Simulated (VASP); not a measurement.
# G0W0: compounds in the rock-salt structure

PBE, GW, VASP 6.6.1. GW scheme: G0W0; Iterations: 1; Empty bands, in units of the plane waves under the response cutoff: 1; Frequency points: 48; k mesh: 4 × 4 × 4. Cutoff, mesh and other numerical settings are chosen for each system.

| System | Response cutoff (eV) |
|---|---|
| NaF | 200 |
| KF | 160 |
| MgS | 160 |
| BaS | 130 |
| NaCl | 160 |
| KCl | 130 |
| AgCl | 160 |

Order these by quasiparticle gap on the mesh, the largest first.

## Answer

| System | Quasiparticle gap on the mesh (eV) | Gap of the starting point on the mesh (eV) | Quasiparticle gap at the zone centre (eV) | Starting gap at the zone centre (eV) |
|---|---|---|---|---|
| NaF | 10.63 | 6.30 | 10.63 | 6.30 |
| KF | 9.67 | 6.18 | 9.67 | 6.18 |
| NaCl | 8.13 | 5.22 | 8.13 | 5.22 |
| KCl | 7.94 | 5.19 | 7.94 | 5.19 |
| MgS | 4.30 | 2.75 | 5.20 | 3.70 |
| BaS | 3.44 | 2.20 | 4.88 | 3.69 |
| AgCl | 2.25 | 0.88 | 4.52 | 3.38 |

Limits: The gaps are those between levels on the mesh, so band edges that lie off it aren't seen; with meshes this small the screening of crystals with small gaps comes out far too strong, so their corrections aren't converged.

## Input for NaCl

INCAR.step1:
```
PREC = Accurate
ENCUT = 450
ISMEAR = 0
SIGMA = 0.05
LASPH = True
LREAL = False
GGA = PE
ALGO = Normal
EDIFF = 1E-8
NELM = 150
LWAVE = True
LCHARG = False
KPAR = 4
```

INCAR.step2, as INCAR.step1 but for:
```
- ALGO = Normal
- NELM = 150
+ ALGO = Exact
+ NELM = 1
+ ISTART = 1
+ NBANDS = 208
+ LOPTICS = True
```

INCAR.step3:
```
PREC = Accurate
ENCUT = 450
ISMEAR = 0
SIGMA = 0.05
LASPH = True
LREAL = False
GGA = PE
ALGO = EVGW0
NBANDS = 208
NBANDSGW = 12
ENCUTGW = 160
NOMEGA = 48
PRECFOCK = Fast
ISTART = 1
LWAVE = False
LCHARG = False
NELMGW = 1
KPAR = 4
```

KPOINTS:
```
k-points
0
Gamma
  4 4 4
```

POSCAR:
```
NaCl
1.0
    0.0000000000      2.7940632177      2.7940632177
    2.7940632177      0.0000000000      2.7940632177
    2.7940632177      2.7940632177      0.0000000000
Cl Na
1 1
Direct
    0.5000000000      0.5000000000      0.5000000000
    0.0000000000      0.0000000000      0.0000000000
```

Commands (each step's output is kept before the next begins):
```
cat potpaw_PBE.64/Cl_GW/POTCAR potpaw_PBE.64/Na_sv_GW/POTCAR > POTCAR
cp INCAR.step1 INCAR
mpirun -np 4 vasp_std > vasp.out
cp INCAR.step2 INCAR
mpirun -np 4 vasp_std > vasp.out
cp INCAR.step3 INCAR
mpirun -np 4 vasp_std > vasp.out
```

Run times: 7 timed runs behind this (inputs of 2 atoms) took 13 to 87 s of wall time each (median 44 s), on 4 MPI ranks of various AMD EPYC and Intel Xeon processors. The hosts were shared with other jobs, which can slow a run.
